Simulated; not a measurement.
**SnAu: a faulty run and its cure**

The input below was meant for crystalline SnAu, with PBE, plane waves and PAW.

```yaml
crystal:
  lattice:
    - [4.3139984447, 0.0, 0.0]
    - [-2.1569992223, 3.736032245, 0.0]
    - [0.0, 0.0, 5.512]
  atoms:
    - { symbol: Sn, position: [0.3333333333, 0.6666666667, 0.25] }
    - { symbol: Sn, position: [0.6666666667, 0.3333333333, 0.75] }
    - { symbol: Au, position: [0.0, 0.0, 0.0] }
    - { symbol: Au, position: [0.0, 0.0, 0.5] }
basis:
  ecutwfc: 420
kpoints:
  mp_grid: { grid: [1, 1, 1] }
hamiltonian:
  xc: pbe
scf:
  occupations: { method: gaussian, width: 0.1 }
output:
  forces: true
  stress: true
  eigenvalues: true
```

Command:

```bash
dft run input.yaml --threads 1 --pin off --max-ram 2560MiB --backend cpu --events-out ev --progress --plain --runs-dir out
```

From the log (HF is the Harris–Foulkes energy, dr2 the density residual in eV):

```text
Pseudopotential: Sn, paw, valence charge 14, recommended cutoff 420 eV (normal)
Pseudopotential: Au, paw, valence charge 19, recommended cutoff 420 eV (normal)
Crystal: 4 atoms, lattice volume = 88.838 Å³
Basis set: ecut = 420 eV, 1753 PW (Γ), exchange–correlation on 60×60×80 points (8 copies of the dense FFT grid, shifted against one another)
Bands: 40, of which v1, the nominal top of the filled ones, is band 33 counted from 1 (32 counted from 0)
Symmetry: 24 space group operations
Space group: P63/mmc (ITA 194), of the structure as read, at distance tolerance 4.5e-5 Å
k-points: 1
Initial density: superposition of atomic densities, corrected by the library's trained network
SCF iter   1: HF=-38338.118023 eV  Δρ=3.40e-2  dr2=8.52e-1
SCF iter   2: HF=-38337.984079 eV  Δρ=1.97e-2  dr2=3.24e-1
SCF iter   3: HF=-38337.919722 eV  Δρ=2.76e-3  dr2=9.22e-3
SCF iter   4: HF=-38337.923586 eV  Δρ=1.49e-3  dr2=2.31e-3
automatic band count: iteration 4 solves 39 bands in place of 40: the levels show a gap, and the empty bands left out lie too high to hold charge; the band table lists the bands solved (type scf.n_extra_bands for more)
SCF iter   5: HF=-38337.924592 eV  Δρ=3.47e-4  dr2=1.21e-4
SCF iter   6: HF=-38337.924863 eV  Δρ=1.01e-4  dr2=1.13e-5
SCF iter   7: HF=-38337.924740 eV  Δρ=2.61e-5  dr2=5.11e-7
SCF iter   8: F=-38337.924740 eV  HF=-38337.924740 eV  Δρ=9.79e-6  dr2=7.49e-8
SCF 1 converged in 8 iterations: F = -38337.924740 eV  dr2 = 7.49e-8
SCF converged after 8 iterations
Free energy (F): -38337.924740 eV
E sigma→0 (E₀):  -38337.924740 eV
Fermi energy:    16.839591 eV
--- Forces (eV/Å), atoms counted from 1 ---
  atom   1  Sn     0.00000000    -0.00000000     0.00000000
  atom   2  Sn    -0.00000000     0.00000000     0.00000000
  atom   3  Au    -0.00000000    -0.00000000     0.00000000
  atom   4  Au    -0.00000000     0.00000000    -0.00000000
--- Stress (GPa, compression-positive) ---
        9.800886      -0.000000       0.000000
       -0.000000       9.800886       0.000000
        0.000000       0.000000      41.154674
  P = ⅓ Tr σ = 20.2521 GPa (202.521 kbar)
```

Question: What is the cause?
A. One k-point for a metal
B. A key that the program doesn't know
C. A total moment locked at a wrong value
D. A Hubbard U on a species that isn't in the cell
E. Starting moments without spin polarisation

Answer: A. One point can't sample a Fermi surface. The cure is a converged mesh.

Fix:

```diff
 kpoints:
-  mp_grid: { grid: [1, 1, 1] }
+  mp_grid: { grid: [12, 12, 8] }
```

With the mended input the run converges and gives no gap, a pressure of 6.63 GPa. The faulty run's energy lay 2.44 eV per atom higher.

Time of the mended run: 18 s on 1 thread of Arm Neoverse V2, with other jobs on the host, peak memory 0.49 GiB.